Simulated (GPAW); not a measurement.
# Ag3Au (Pm-3m) in GPAW: settings compared

Aim: see how the results for Ag3Au move with the level of theory and the settings. Levels: PBEsol, LDA. Tasks: band structure, equation of state.

Everything below comes from runs of GPAW 26.7.0. Logs are shortened: lines on timing, memory, paths and dates and some standing lists are left out, and cuts for length are marked. The log counts tension as positive stress, the text compression.

### 1 The structure

It takes space group Pm-3m (No. 221, cubic). Conventional cell: a = 4.111 Å, b = 4.111 Å, c = 4.111 Å, α = 90.00°, β = 90.00°, γ = 90.00°. Au (site symmetry m-3m) has 12 Ag at 2.91 Å as nearest neighbours. Ag (site symmetry 4/mmm) has 4 Au at 2.91 Å and 8 Ag at 2.91 Å as nearest neighbours.

The cell comes from a database or a generator and needn't be the stable form of this composition.

### 2 Band structure, PBEsol

run.py

```python
from ase import Atoms
from ase.dft.bandgap import bandgap
from ase.io import write
from ase.units import GPa
from gpaw import GPAW, PW, setup_paths

setup_paths.insert(0, '.')

atoms = Atoms(['Au', 'Ag', 'Ag', 'Ag'],
              cell=[[4.1110932, 0.0, 0.0],
                    [0.0, 4.1110932, 0.0],
                    [0.0, 0.0, 4.1110932]],
              scaled_positions=[[0.0, 0.0, 0.0],
                                [0.5, 0.5, 0.0],
                                [0.0, 0.5, 0.5],
                                [0.5, 0.0, 0.5]],
              pbc=True)

calc = GPAW(mode=PW(600),
            xc='PBEsol',
            kpts={'size': (5, 5, 5), 'gamma': True},
            occupations={'name': 'fermi-dirac', 'width': 0.05},
            nbands=53,
            convergence={'density': 1e-05, 'energy': 1e-05},
            maxiter=150,
            txt='gpaw.txt')
atoms.calc = calc
energy = atoms.get_potential_energy()
forces = atoms.get_forces()
stress = atoms.get_stress()
calc.write('gs.gpw')
write('result.traj', atoms)
print(f'Energy: {energy:.6f} eV')
print('Forces (eV/A):')
print(forces.round(4))
print('Stress (GPa):', (stress / GPa).round(3))
print('Fermi level:', round(calc.get_fermi_level(), 4), 'eV')
print(f'Gap: {bandgap(calc)[0]:.4f} eV, direct: {bandgap(calc, direct=True)[0]:.4f} eV')

path = atoms.cell.bandpath('GXMGRX,MR', npoints=100, eps=1e-4)
bs_calc = calc.fixed_density(kpts=path, symmetry='off', nbands=73,
                             convergence={'bands': 'CBM+6.0', 'eigenstates': 1e-6}, txt='bands.txt')
bs = bs_calc.band_structure()
bs.write('bs.json')
print(f'Gap on the path: {bandgap(bs_calc)[0]:.4f} eV')
```

Potentials or basis: PAW data sets generated in the run's folder for this functional, pw.

Started as:

```sh
$ gpaw-setup -f PBEsol Ag Au
$ OMP_NUM_THREADS=1 python run.py
```

gpaw.txt:

```text
__  _  _
 | _ |_)|_||  |
 |__||  | ||/\| - 26.7.0

Input parameters:
  mode=PW(ecut=600.0),
  convergence={'density': 1e-05, 'energy': 1e-05},
  kpts=MonkhorstPack(size=(5, 5, 5), gamma=True),
  maxiter=150,
  nbands=53,
  occupations=Occupations(name='fermi-dirac', width=0.05),
  xc=XC(name='PBEsol')

Diagonalizing LCAO Hamiltonian
Converting LCAO to pw mode
    .---------.
   /|         |
  / |         |
 *  |         |
 |Ag|         |
 |  .---------.
 | /  Ag     /
 |/    Ag   /
 Au--------*

Atoms  # Å, Bohr magnetons
|   | symbol |        x |        y |        z |    initial magnetic moments |
|---|--------|----------|----------|----------|-----------------------------|
| 0 |     Au | 0.000000 | 0.000000 | 0.000000 | ( 0.0000,  0.0000,  0.0000) |
| 1 |     Ag | 2.055547 | 2.055547 | 0.000000 | ( 0.0000,  0.0000,  0.0000) |
| 2 |     Ag | 0.000000 | 2.055547 | 2.055547 | ( 0.0000,  0.0000,  0.0000) |
| 3 |     Ag | 2.055547 | 0.000000 | 2.055547 | ( 0.0000,  0.0000,  0.0000) |

Unit cell  # Å
| periodic |        x |        y |        z |  lengths |    angles |
|----------|----------|----------|----------|----------|-----------|
|      yes | 4.111093 | 0.000000 | 0.000000 | 4.111093 | 90.000000 |
|      yes | 0.000000 | 4.111093 | 0.000000 | 4.111093 | 90.000000 |
|      yes | 0.000000 | 0.000000 | 4.111093 | 4.111093 | 90.000000 |

Number of symmetries: 48
Symmetry operations  # r_c * U_cc + t_c -> r_c
|    | kind |            matrix            |
|----|------|------------------------------|
|  0 |  E   |  1, 0, 0,  0, 1, 0,  0, 0, 1 |
|  1 |  σ   |  1, 0, 0,  0, 1, 0,  0, 0,-1 |
|  2 |  σ   |  1, 0, 0,  0, 0, 1,  0, 1, 0 |
|  3 |  C4  |  1, 0, 0,  0, 0, 1,  0,-1, 0 |
|  4 |  C4  |  1, 0, 0,  0, 0,-1,  0, 1, 0 |
|  5 |  σ   |  1, 0, 0,  0, 0,-1,  0,-1, 0 |
|  6 |  σ   |  1, 0, 0,  0,-1, 0,  0, 0, 1 |
|  7 |  C2  |  1, 0, 0,  0,-1, 0,  0, 0,-1 |
|  8 |  σ   |  0, 1, 0,  1, 0, 0,  0, 0, 1 |
|  9 |  C2  |  0, 1, 0,  1, 0, 0,  0, 0,-1 |
| 10 |  C3  |  0, 1, 0,  0, 0, 1,  1, 0, 0 |
| 11 |  S6  |  0, 1, 0,  0, 0, 1, -1, 0, 0 |
| 12 |  S6  |  0, 1, 0,  0, 0,-1,  1, 0, 0 |
| 13 |  C3  |  0, 1, 0,  0, 0,-1, -1, 0, 0 |
| 14 |  C4  |  0, 1, 0, -1, 0, 0,  0, 0, 1 |
| 15 |  S4  |  0, 1, 0, -1, 0, 0,  0, 0,-1 |
| 16 |  C3  |  0, 0, 1,  1, 0, 0,  0, 1, 0 |
| 17 |  S6  |  0, 0, 1,  1, 0, 0,  0,-1, 0 |
| 18 |  σ   |  0, 0, 1,  0, 1, 0,  1, 0, 0 |
| 19 |  C4  |  0, 0, 1,  0, 1, 0, -1, 0, 0 |
| 20 |  C2  |  0, 0, 1,  0,-1, 0,  1, 0, 0 |
| 21 |  S4  |  0, 0, 1,  0,-1, 0, -1, 0, 0 |
| 22 |  S6  |  0, 0, 1, -1, 0, 0,  0, 1, 0 |
| 23 |  C3  |  0, 0, 1, -1, 0, 0,  0,-1, 0 |
| 24 |  S6  |  0, 0,-1,  1, 0, 0,  0, 1, 0 |
| 25 |  C3  |  0, 0,-1,  1, 0, 0,  0,-1, 0 |
| 26 |  C4  |  0, 0,-1,  0, 1, 0,  1, 0, 0 |
| 27 |  σ   |  0, 0,-1,  0, 1, 0, -1, 0, 0 |
| 28 |  S4  |  0, 0,-1,  0,-1, 0,  1, 0, 0 |
| 29 |  C2  |  0, 0,-1,  0,-1, 0, -1, 0, 0 |
| 30 |  C3  |  0, 0,-1, -1, 0, 0,  0, 1, 0 |
| 31 |  S6  |  0, 0,-1, -1, 0, 0,  0,-1, 0 |
| 32 |  C4  |  0,-1, 0,  1, 0, 0,  0, 0, 1 |
| 33 |  S4  |  0,-1, 0,  1, 0, 0,  0, 0,-1 |
| 34 |  S6  |  0,-1, 0,  0, 0, 1,  1, 0, 0 |
| 35 |  C3  |  0,-1, 0,  0, 0, 1, -1, 0, 0 |
| 36 |  C3  |  0,-1, 0,  0, 0,-1,  1, 0, 0 |
| 37 |  S6  |  0,-1, 0,  0, 0,-1, -1, 0, 0 |
| 38 |  σ   |  0,-1, 0, -1, 0, 0,  0, 0, 1 |
| 39 |  C2  |  0,-1, 0, -1, 0, 0,  0, 0,-1 |
| 40 |  σ   | -1, 0, 0,  0, 1, 0,  0, 0, 1 |
| 41 |  C2  | -1, 0, 0,  0, 1, 0,  0, 0,-1 |
| 42 |  C2  | -1, 0, 0,  0, 0, 1,  0, 1, 0 |
| 43 |  S4  | -1, 0, 0,  0, 0, 1,  0,-1, 0 |
| 44 |  S4  | -1, 0, 0,  0, 0,-1,  0, 1, 0 |
| 45 |  C2  | -1, 0, 0,  0, 0,-1,  0,-1, 0 |
[... 75 lines left out ...]
    Z:       47.0
    valence: 17
    core:    30
    charge:  0.0  # [|e|]
    compensation charges:
      type: gauss
      rc: 0.40  # [Å]
      lmax: 2
    cutoffs:
      filter: 2.35  # [Å]
      core: 2.19  # [Å]
    projectors
    | kind |    occ | energy [eV] | rcut [Å] |
    |------|--------|-------------|----------|
    |   5s |  1.000 |      -4.417 |    1.286 |
    |   4p |  6.000 |     -58.524 |    1.328 |
    |   5p |  0.000 |      -0.670 |    1.328 |
    |   4d | 10.000 |      -7.455 |    1.180 |
    |    s |        |      22.795 |    1.286 |
    |    d |        |      19.756 |    1.180 |

    Using partial waves for Ag as LCAO basis

Reference energy: -950042.558454  # eV

eigensolver:
  PPCG
  Converge bands: occupied
  niter=2

density mixing:
  MSR1-Mixer
  Pratt-step length: 0.05
  Maximum mixing coefficient: 0.75
  Old densities: 10
  SVD Regularization: 0.005
  Good broyden scale: 1.0
  Trust region scale: 1.0
  Backstep threshold: 4.0
  History deletion threshold: 6.0
  Fourier metric: weight=20.0, sigma=0.015

occupation numbers:
  Fermi-Dirac:
    width: 0.0500  # eV

poisson solver:
  ecut: 4800.0  # eV

xc functional:
  name: PBEsol with 2 nearest neighbor stencil

convergence criteria:
- Maximum integral of absolute [dens]ity change: 1e-05 electrons / valence electron
- Maximum [total energy] change in last 3 cyles: 1e-05 eV / valence electron
- Maximum integral of absolute [eigenst]ate change: 4e-08 eV^2 / valence electron
maximum number of iterations: 150

SCF iterations
|iter     | |      energy | eigst |  dens |
|---------|-|-------------|-------|-------|
|iter:   1| |  -15.287523 | +0.05 |       |
|iter:   2| |  -15.168822 | -2.19 | -1.28 |
|iter:   3| |  -17.231874 | -1.45 | -1.28 |
|iter:   4| |  -14.407531 | -2.24 | -1.13 |
|iter:   5| |  -14.241057 | -2.90 | -1.76 |
|iter:   6| |  -14.237957 | -4.12 | -2.49 |
|iter:   7| |  -14.237978 | -5.44 | -3.30 |
|iter:   8| |  -14.237985c| -6.48 | -3.96 |
|iter:   9| |  -14.237986c| -7.58c| -4.68 |
|iter:  10| |  -14.237985c| -8.00c| -5.09c|

Converged in 10 steps
Energy contributions relative to reference atoms: (reference = -950042.558454)

Energy contributions:
  Kinetic:         -22.408440
  Coulomb:          16.034545
  Zero:              0.651194
  External:          0.000000
  Xc:               -8.506662
  Entropy:          -0.017244
  Spinorbit:         0.000000
  ----------------------------
  Free energy:     -14.246608
  Extrapolated:    -14.237985

dipole moment: (-27.016938, -27.016938, -27.016938)  # |e|*Ang

Fermi level: 8.028
Eigenvalues  # (at kpt = [0.000, 0.000, 0.000])
| band index |      eig [eV] | occ [0-2] |
|------------|---------------|-----------|
|          0 |       -47.100 |     2.000 |
|        ... |               |           |
|         22 |         5.582 |     2.000 |
|         23 |         5.582 |     2.000 |
|         24 |         5.582 |     2.000 |
|         25 |         5.700 |     2.000 |
|         26 |         5.700 |     2.000 |
|         27 |         6.086 |     2.000 |
[... 8 lines left out ...]
|         36 |        18.666 |     0.000 |
|         37 |        18.666 |     0.000 |
|        ... |               |           |
|         52 |        32.151 |     0.000 |

No gap
No difference between direct/indirect transitions

Forces  # eV/Ang
|        x |        y |        z |
|----------|----------|----------|
| -0.00000 |  0.00000 |  0.00000 |  # Au   0
|  0.00000 |  0.00000 | -0.00000 |  # Ag   1
| -0.00000 |  0.00000 |  0.00000 |  # Ag   2
|  0.00000 | -0.00000 |  0.00000 |  # Ag   3

Stress tensor  # eV/Ang^3
|        x |        y |        z |
|----------|----------|----------|
| 0.019683 | 0.000000 | 0.000000 |
| 0.000000 | 0.019683 | 0.000000 |
| 0.000000 | 0.000000 | 0.019683 |

# Writing to gs.gpw (mode='')
```

bands.txt:

```text
Diagonalizing LCAO Hamiltonian
Converting LCAO to pw mode
convergence criteria:
- Maximum integral of absolute [eigenst]ate change: 1e-06 eV^2 / valence electron
maximum number of iterations: 150

SCF iterations
|iter     | |      energy | eigst |  dens |
|---------|-|-------------|-------|-------|
|iter:   1| |             | +0.08 |       |
[... 105 lines left out ...]
         [0.5       , 0.5       , 0.23076923],
         [0.5       , 0.5       , 0.26923077],
         [0.5       , 0.5       , 0.30769231],
         [0.5       , 0.5       , 0.34615385],
         [0.5       , 0.5       , 0.38461538],
         [0.5       , 0.5       , 0.42307692],
         [0.5       , 0.5       , 0.46153846],
         [0.5       , 0.5       , 0.5       ]])),
  maxiter=150,
  nbands=73,
  occupations=Occupations(name='fermi-dirac', width=0.05),
  symmetry=Symmetry(point_group=False, time_reversal=False),
  xc=XC(name='PBEsol')
```

Run time: 2.8 min. Hardware: 1 thread of Arm Neoverse V2, shared host; peak memory 0.54 GiB.

What came out:

```
Free energy             : -14.2466 eV
Pressure                : -3.2 GPa
Band gap along the path : none (metal or under the smearing width)
```

Levels at the corners of the path, in eV from the Fermi level:
```csv
point,band 27,band 28,band 29,band 30,band 31,band 32,band 33,band 34,band 35,band 36
Γ,-2.33,-1.94,-1.94,-1.94,1.61,1.61,1.61,5.54,7.24,7.24
X,-3.17,-3.08,-2.73,-2.45,-1.95,5.92,5.92,6.04,6.38,6.38
M,-3.43,-3.16,-3.16,-0.69,-0.40,-0.40,0.23,8.86,9.22,9.32
Γ,-2.33,-1.94,-1.94,-1.94,1.61,1.61,1.61,5.54,7.24,7.24
R,-2.32,-2.27,-2.27,-0.38,-0.38,-0.38,-0.30,2.17,4.11,4.11
X,-3.17,-3.08,-2.73,-2.45,-1.95,5.92,5.92,6.04,6.38,6.38
M,-3.43,-3.16,-3.16,-0.69,-0.40,-0.40,0.23,8.86,9.22,9.32
R,-2.32,-2.27,-2.27,-0.38,-0.38,-0.38,-0.30,2.17,4.11,4.11
```

Caveat: with these Cu and Au data sets, volumes or pressures lay over 1.5 % or 2 GPa off other programs in two to four cells of ten; spin-orbit coupling is left out, which moves the levels of the heavy elements.

### 3 Band structure, LDA

Edit run.py of step 2 so:

```diff
@@ -4,5 +4,3 @@
 from ase.units import GPa
-from gpaw import GPAW, PW, setup_paths
-
-setup_paths.insert(0, '.')
+from gpaw import GPAW, PW
 
@@ -19,3 +17,3 @@
 calc = GPAW(mode=PW(600),
-            xc='PBEsol',
+            xc='LDA',
             kpts={'size': (5, 5, 5), 'gamma': True},
```

Potentials or basis: the program's PAW data sets (release 1.2.1) made for this functional, pw.

Started as:

```sh
$ OMP_NUM_THREADS=1 python run.py
```

gpaw.txt:

```text
__  _  _
 | _ |_)|_||  |
 |__||  | ||/\| - 26.7.0

Input parameters:
  mode=PW(ecut=600.0),
  convergence={'density': 1e-05, 'energy': 1e-05},
  kpts=MonkhorstPack(size=(5, 5, 5), gamma=True),
  maxiter=150,
  nbands=53,
  occupations=Occupations(name='fermi-dirac', width=0.05),
  xc=XC(name='LDA')

Diagonalizing LCAO Hamiltonian
Converting LCAO to pw mode
    .---------.
   /|         |
  / |         |
 *  |         |
 |Ag|         |
 |  .---------.
 | /  Ag     /
 |/    Ag   /
 Au--------*

Atoms  # Å, Bohr magnetons
|   | symbol |        x |        y |        z |    initial magnetic moments |
|---|--------|----------|----------|----------|-----------------------------|
| 0 |     Au | 0.000000 | 0.000000 | 0.000000 | ( 0.0000,  0.0000,  0.0000) |
| 1 |     Ag | 2.055547 | 2.055547 | 0.000000 | ( 0.0000,  0.0000,  0.0000) |
| 2 |     Ag | 0.000000 | 2.055547 | 2.055547 | ( 0.0000,  0.0000,  0.0000) |
| 3 |     Ag | 2.055547 | 0.000000 | 2.055547 | ( 0.0000,  0.0000,  0.0000) |

Unit cell  # Å
| periodic |        x |        y |        z |  lengths |    angles |
|----------|----------|----------|----------|----------|-----------|
|      yes | 4.111093 | 0.000000 | 0.000000 | 4.111093 | 90.000000 |
|      yes | 0.000000 | 4.111093 | 0.000000 | 4.111093 | 90.000000 |
|      yes | 0.000000 | 0.000000 | 4.111093 | 4.111093 | 90.000000 |

Number of symmetries: 48
Symmetry operations  # r_c * U_cc + t_c -> r_c
|    | kind |            matrix            |
|----|------|------------------------------|
|  0 |  E   |  1, 0, 0,  0, 1, 0,  0, 0, 1 |
|  1 |  σ   |  1, 0, 0,  0, 1, 0,  0, 0,-1 |
|  2 |  σ   |  1, 0, 0,  0, 0, 1,  0, 1, 0 |
|  3 |  C4  |  1, 0, 0,  0, 0, 1,  0,-1, 0 |
|  4 |  C4  |  1, 0, 0,  0, 0,-1,  0, 1, 0 |
[... 176 lines left out ...]
|---------|-|-------------|-------|-------|
|iter:   1| |  -17.302231 | +0.03 |       |
|iter:   2| |  -17.134880 | -2.21 | -1.27 |
|iter:   3| |  -17.323087 | -1.59 | -1.29 |
|iter:   4| |  -16.214230 | -2.57 | -1.34 |
|iter:   5| |  -16.148681 | -3.21 | -1.98 |
|iter:   6| |  -16.144365 | -4.42 | -2.51 |
|iter:   7| |  -16.144314 | -5.82 | -3.33 |
|iter:   8| |  -16.144317c| -6.69 | -4.02 |
|iter:   9| |  -16.144317c| -7.82c| -4.71 |
|iter:  10| |  -16.144317c| -8.26c| -5.20c|

Converged in 10 steps
Energy contributions relative to reference atoms: (reference = -949707.169696)

Energy contributions:
  Kinetic:         -24.332302
  Coulomb:          18.238285
  Zero:              0.480420
  External:          0.000000
  Xc:              -10.522225
  Entropy:          -0.016990
  Spinorbit:         0.000000
  ----------------------------
  Free energy:     -16.152812
  Extrapolated:    -16.144317

dipole moment: (-27.091794, -27.091794, -27.091794)  # |e|*Ang

Fermi level: 7.823
Eigenvalues  # (at kpt = [0.000, 0.000, 0.000])
| band index |      eig [eV] | occ [0-2] |
|------------|---------------|-----------|
|          0 |       -47.232 |     2.000 |
|        ... |               |           |
|         22 |         5.388 |     2.000 |
|         23 |         5.388 |     2.000 |
|         24 |         5.388 |     2.000 |
|         25 |         5.512 |     2.000 |
|         26 |         5.512 |     2.000 |
|         27 |         5.896 |     2.000 |
[... 8 lines left out ...]
|         36 |        18.422 |     0.000 |
|         37 |        18.422 |     0.000 |
|        ... |               |           |
|         52 |        32.115 |     0.000 |

No gap
No difference between direct/indirect transitions

Forces  # eV/Ang
|        x |        y |        z |
|----------|----------|----------|
|  0.00000 |  0.00000 |  0.00000 |  # Au   0
|  0.00000 |  0.00000 | -0.00000 |  # Ag   1
| -0.00000 |  0.00000 |  0.00000 |  # Ag   2
|  0.00000 | -0.00000 |  0.00000 |  # Ag   3

Stress tensor  # eV/Ang^3
|        x |        y |        z |
|----------|----------|----------|
| 0.047826 | 0.000000 | 0.000000 |
| 0.000000 | 0.047826 | 0.000000 |
| 0.000000 | 0.000000 | 0.047826 |

# Writing to gs.gpw (mode='')
```

Wall time 2.8 min (1 thread of Arm Neoverse V2, shared host); peak memory 0.54 GiB.

Results:

| Property | Result |
| --- | --- |
| Free energy | -16.1528 eV |
| Pressure | -7.7 GPa |
| Band gap along the path | none (metal or under the smearing width) |

Levels at the corners of the path, in eV from the Fermi level:
| point | band 28 | band 29 | band 30 | band 31 | band 32 | band 33 | band 34 | band 35 |
| --- | --- | --- | --- | --- | --- | --- | --- | --- |
| Γ | -1.93 | -1.93 | -1.93 | 1.60 | 1.60 | 1.60 | 5.49 | 7.18 |
| X | -3.07 | -2.71 | -2.43 | -1.93 | 5.93 | 5.93 | 5.95 | 6.37 |
| M | -3.15 | -3.15 | -0.69 | -0.40 | -0.40 | 0.23 | 8.84 | 9.24 |
| Γ | -1.93 | -1.93 | -1.93 | 1.60 | 1.60 | 1.60 | 5.49 | 7.18 |
| R | -2.25 | -2.25 | -0.36 | -0.36 | -0.36 | -0.28 | 2.14 | 4.06 |
| X | -3.07 | -2.71 | -2.43 | -1.93 | 5.93 | 5.93 | 5.95 | 6.37 |
| M | -3.15 | -3.15 | -0.69 | -0.40 | -0.40 | 0.23 | 8.84 | 9.24 |
| R | -2.25 | -2.25 | -0.36 | -0.36 | -0.36 | -0.28 | 2.14 | 4.06 |

Caveat: with these Cu and Au data sets, volumes or pressures lay over 1.5 % or 2 GPa off other programs in two to four cells of ten; spin-orbit coupling is left out, which moves the levels of the heavy elements.

### 4 Equation of state, LDA

run.py

```python
from ase import Atoms
from ase.eos import EquationOfState
from ase.io import Trajectory
from ase.units import GPa
from gpaw import GPAW, PW

atoms = Atoms(['Au', 'Ag', 'Ag', 'Ag'],
              cell=[[4.1110932, 0.0, 0.0],
                    [0.0, 4.1110932, 0.0],
                    [0.0, 0.0, 4.1110932]],
              scaled_positions=[[0.0, 0.0, 0.0],
                                [0.5, 0.5, 0.0],
                                [0.0, 0.5, 0.5],
                                [0.5, 0.0, 0.5]],
              pbc=True)

traj = Trajectory('eos.traj', 'w')
volumes, energies = [], []
for x in [0.94, 0.96, 0.98, 1.0, 1.02, 1.04, 1.06]:
    a = atoms.copy()
    a.set_cell(atoms.cell * x**(1 / 3), scale_atoms=True)
    calc = GPAW(mode=PW(600),
                xc='LDA',
                kpts={'size': (5, 5, 5), 'gamma': True},
                occupations={'name': 'fermi-dirac', 'width': 0.05},
                nbands=53,
                convergence={'density': 1e-05, 'energy': 1e-05},
                maxiter=150,
                txt=f'eos-{x:.2f}.txt')
    a.calc = calc
    energies.append(a.get_potential_energy(force_consistent=True))
    volumes.append(a.get_volume())
    p = -a.get_stress()[:3].mean() / GPa
    calc.write(f'eos-{x:.2f}.gpw')
    traj.write(a)
    print(f'{x:.2f} {volumes[-1]:10.4f} A^3 {energies[-1]:14.6f} eV {p:9.3f} GPa', flush=True)

v0, e0, B = EquationOfState(volumes, energies, eos='birchmurnaghan').fit()
print(f'V0 = {v0:.4f} A^3, E0 = {e0:.6f} eV, B0 = {B / GPa:.2f} GPa')
```

Started as:

```sh
$ OMP_NUM_THREADS=1 python run.py
```

Run time: 2.5 min. Hardware: 1 thread of Arm Neoverse V2, shared host; peak memory 0.33 GiB.

Results (log left out):

* Equilibrium volume: 16.33 Å³/atom (rough: see the caveat)
* Bulk modulus: 147 GPa (rough)

Energy against volume, from the lowest point:
```csv
volume (Å³/atom),energy (meV/atom)
16.328,0.00
16.676,3.20
17.023,12.30
17.370,26.51
17.718,45.16
18.065,67.64
18.413,93.42
```

Caveat: with these Cu and Au data sets, volumes or pressures lay over 1.5 % or 2 GPa off other programs in two to four cells of ten; the minimum lies near or beyond the end of the volumes run. Spin-orbit coupling is left out, which matters for the levels of Au.

### 5 The reference run

An earlier run on the cell as given: functional PBEsol; potentials or basis PAW data sets generated in the run's folder for this functional; cutoff 600 eV; basis pw; k mesh 7 × 7 × 7; occupations fermi-dirac, width 0.05 eV; no spin polarisation.

- Pressure: -4.2 GPa
- Band gap on the k mesh: none (metal or under the smearing width)

### 6 Summary

```tsv
task	level	potentials or basis	k mesh	band path	band points	pressure (GPa)
band structure	PBEsol	PAW data sets generated in the run's folder for this functional, pw	5 × 5 × 5	GXMGRX,MR	100	-3.2
band structure	LDA	the program's PAW data sets (release 1.2.1) made for this functional, pw	5 × 5 × 5	GXMGRX,MR	100	-7.7
equation of state	LDA	the program's PAW data sets (release 1.2.1) made for this functional, pw	5 × 5 × 5	-	-	-
single point	PBEsol	PAW data sets generated in the run's folder for this functional, pw	7 × 7 × 7	-	-	-4.2
```

Alike in all rows: no spin polarisation; cell as given; cutoff (eV) 600; smearing fermi-dirac 0.05 eV.

Caveats: with these Cu and Au data sets, volumes or pressures lay over 1.5 % or 2 GPa off other programs in two to four cells of ten; spin-orbit coupling is left out, which moves the levels of the heavy elements (some runs); the minimum lies near or beyond the end of the volumes run (some runs).

Total energies depend on the potentials used, so only differences within one code and one set of settings carry meaning.
